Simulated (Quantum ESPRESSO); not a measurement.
Crystal: InRh.

```
CELL_PARAMETERS angstrom
3.19600 0.00000 0.00000
0.00000 3.19600 0.00000
0.00000 0.00000 3.19600
ATOMIC_POSITIONS crystal
In 0.50000 0.50000 0.50000
Rh 0.00000 0.00000 0.00000
```

| Property | Result |
| --- | --- |
| Program | Quantum ESPRESSO 7.5 |
| Task | phonons |
| Functional | PBE |
| Dispersion | D2 |
| Potentials or basis | PseudoDojo 0.4.1 SR PBE standard |
| Cutoff | 1197 eV |
| Density cutoff | 4789 eV |
| k mesh | 8 × 8 × 8, shifted |
| Occupations | methfessel-paxton, width 0.2 eV |
| Spin | no spin polarisation |
| Mixing beta | 0.5 |
| Most SCF iterations | 120 |
| SCF threshold | 4e-10 Ry |

The cell and the atoms were relaxed first, to 16.89 Å³/atom (a = 3.233 Å, b = 3.233 Å, c = 3.233 Å, α = 90.00°, β = 90.00°, γ = 90.00°), and the response was taken there.

Question: Which optical modes does the crystal have at the zone centre, and which show in infrared and Raman spectra?

Answer: The optical modes are T1u. Infrared active: T1u. None is Raman active.

Optical modes at Γ, degenerate ones joined:
```
cm⁻¹  components  symmetry  active in
 152           3       T1u         IR
```

Caveat: the mesh is thin for the phonons of a metal; pairwise dispersion overbinds metals, which lowers pressure and volume.

Timing: a run of the PBE+D2 phonon calculation behind this took 22 min on one thread of Arm Neoverse V1. The host was shared with other jobs, which can slow a run.
